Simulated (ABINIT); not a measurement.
Runs of ABINIT 10.8.3 (patched build) on SiRu. It takes space group P2_13 (No. 198, cubic). Conventional cell: a = 4.709 Å, b = 4.709 Å, c = 4.709 Å, α = 90.00°, β = 90.00°, γ = 90.00°. Ru (site symmetry 3) has 7 Si at 2.38 to 2.70 Å as nearest neighbours. Si (site symmetry 3) has 7 Ru at 2.38 to 2.70 Å as nearest neighbours. The cell comes from a database or a generator and needn't be the stable form of this composition.

```csv
level,potentials or basis,k mesh,cutoff (eV),fine-grid cutoff,gap on the mesh (eV),pressure (GPa),largest force (eV/Å)
PBE,JTH PAW PBE v2.0,6 × 6 × 6,408,816.342 eV,0.26,(a),0.11
PBEsol,JTH PAW PBE v2.0,6 × 6 × 6,408,816.342 eV,0.25,-2.1,0.07
r2SCAN,JTH PAW PBE v2.0,5 × 5 × 5,490,979.61 eV,(b),0.1,-
LDA,JTH PAW LDA v2.0,6 × 6 × 6,408,816.342 eV,(c),-6.7,0.08
```

Alike in all rows: task band structure; no spin polarisation; cell as given; smearing fermi-dirac 0.05 eV.

Question: Estimate the missing entries.

Answer: (a) 4.4; (b) 0.32; (c) 0.24.

Caveats: the PAW data sets were made with another functional, which shifts forces and pressure a little (some runs).

A k mesh can miss the band edges, and the runs leave out spin-orbit coupling on Ru.

Wall times with 8 atoms in the input: LDA band structure, 7.3 min; PBE band structure, 9.9 min; PBEsol band structure, 10 min; r2SCAN band structure, 37 min. They ran on one thread of Arm Neoverse V2. Launch command: `abinit run.abi > log 2>&1`. This isn't a like-for-like benchmark. The hosts were shared, so the times are rough.
